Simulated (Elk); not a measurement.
# How settings move the results for Re

```
Re
1.0
     2.76534    0.00000    0.00000
    -1.38267    2.39485    0.00000
     0.00000    0.00000    4.47358
Re
2
Direct
  0.33333 0.66667 0.25000
  0.66667 0.33333 0.75000
```

Atom numbers follow the list: Re1, Re2.

Conventional cell: a = 2.765 Å, b = 2.765 Å, c = 4.474 Å, α = 90.00°, β = 90.00°, γ = 120.00°. Re (atom 1) has 12 Re at 2.75 to 2.77 Å as nearest neighbours.

Structure from Materials Project entry mp-8 (possibly hypothetical), not relaxed further.

No spin–orbit coupling, which matters for the heavy atoms here.

Sphere radii of the base run: Re 2.39 bohr.

Method: DFT, PBE, all-electron APW+lo, Dirac cores, scalar-relativistic bands (Elk 11.2.3 with local patches).

Settings: a Γ-centred 14×14×8 k mesh, Fermi–Dirac smearing of 0.0272 eV, R·Kmax = 8 on the mean sphere radius, lmax = 10, no spin polarisation; no run of a second program bears this one out, and levels, gaps and moments can depend on Elk's basis and start. One setting is then changed at a time. Where lmaxapw falls under 7, lmaxo is cut to it too; an energy that falls with a smaller angular cutoff is a truncation error, not a better state.

```json
{"lmaxapw": "10 (base)", "free energy less the base's (meV/atom)": "0.0", "Vzz Re1 (10²¹ V/m²)": "-5.46", "Re1 1s below the Fermi level (eV)": "71559.18", "charge in the sphere of Re1 (e)": "72.816", "loops": "18", "basis size at Γ": "213"}
{"lmaxapw": "5", "free energy less the base's (meV/atom)": "-129", "Vzz Re1 (10²¹ V/m²)": "?", "Re1 1s below the Fermi level (eV)": "71559.17", "charge in the sphere of Re1 (e)": "72.821", "loops": "18", "basis size at Γ": "213"}
{"lmaxapw": "6", "free energy less the base's (meV/atom)": "?", "Vzz Re1 (10²¹ V/m²)": "-5.40", "Re1 1s below the Fermi level (eV)": "71559.17", "charge in the sphere of Re1 (e)": "72.818", "loops": "18", "basis size at Γ": "213"}
{"lmaxapw": "8", "free energy less the base's (meV/atom)": "-8.9", "Vzz Re1 (10²¹ V/m²)": "-5.46", "Re1 1s below the Fermi level (eV)": "71559.18", "charge in the sphere of Re1 (e)": "72.817", "loops": "18", "basis size at Γ": "213"}
```

Problem. Fill in "free energy less the base's (meV/atom)" for the row "6".

Solution. -51.8.

Problem. What belongs in the row "5", column "Vzz Re1 (10²¹ V/m²)"?

Solution. -5.20.

Run times: 4 timed runs behind this (inputs of 2 atoms) took 55 s to 3.4 min of wall time each, on one thread of Arm Neoverse N1 or Arm Neoverse V1 (where recorded). Launch command of the longest: `OMP_NUM_THREADS=1 elk`. Some hosts were shared with other jobs, which can slow a run.
